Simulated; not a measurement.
**Cs₂LiFeC₆N₆, one structure, two calculations**

Cell: an entry of the Crystallography Open Database (COD), its atoms then relaxed with PBE in this cell.

Space group Fm-3m (No. 225); a = 10.5710 Å.

```csv
site,Wyckoff,site symmetry,x,y,z
Cs,8c,-43m,0.2500,0.2500,0.2500
Li,4b,m-3m,0.5000,0.5000,0.5000
Fe,4a,m-3m,0.0000,0.0000,0.0000
C,24e,4m.m,0.1800,0.5000,0.5000
N,24e,4m.m,0.2910,0.5000,0.5000
```

One atom of each set is listed; the run and its k-mesh use a cell of 16 atoms with edges of 7.47, 7.47, 7.47 Å.

First run. Method: Kohn–Sham DFT, PBE, plane waves and PAW, scalar-relativistic, collinear spin, 420 eV cutoff, Γ-centred 6×6×6 k-points, Fermi–Dirac smearing 0.05 eV. Start moments as typed (μB): 3 on each Fe, none on the rest.

| site | V_zz (10²¹ V/m²) | η | m (μB) |
| --- | --- | --- | --- |
| C | -5.14 | 0.00 | -0.01 |
| N | -7.58 | 0.00 | 0.01 |

Second run. The same atoms and settings, except that the functional is r2SCAN and the cutoff is 500 eV.

Problem. What does the second run give?

Solution. 

| site | V_zz | η | change of V_zz | m (μB) |
| --- | --- | --- | --- | --- |
| C | -5.59 | 0.00 | -0.45 | -0.01 |
| N | -7.91 | 0.00 | -0.33 | 0.01 |

The largest change of V_zz is on C, from -5.14 to -5.59. In per cent, |V_zz| changes by +9 on C, +4 on N (all sites that start above 2). Sites without a gradient aren't listed. The absolute magnetisation of the cell goes from 1.3 to 1.4 μB.

The run finds no gap above 0.1 eV (a metal, or nearly one), so the gradients can move by 10 % or more with the k-mesh. Semilocal functionals can leave a metal where correlation in the d or f shell opens a gap in the real compound, and that would change the values at and beside Fe. The database entry as given showed forces above 3 eV/Å or a pressure above 30 GPa, though relaxing it moves no atom far. The run lost most of its start moments on Fe; a state with other moments may lie lower. All moments are parallel here, as the start or the cell imposes; many such compounds order antiparallel, where fields and spin densities carried over to other atoms largely cancel. The magnetic order is the one that the run reached from its start moments, not necessarily the measured one.
For the second run: The largest force is 0.9 eV/Å, so the atoms aren't at the calculated equilibrium and relaxing them would move these values. The program didn't check the stability of this electronic state in full, so a lower one may lie near.

Of two timed runs behind this (inputs of 16 atoms), the shorter needed 2.8 min of wall time and the longer 5.8 min, on one thread of Arm Neoverse V2. Launch command: `dft run input.yaml --threads 1 --pin off --max-ram 3072MiB --backend cpu --events-out ev --progress --plain --runs-dir out`. The hosts were shared with other jobs. The program was a development build.
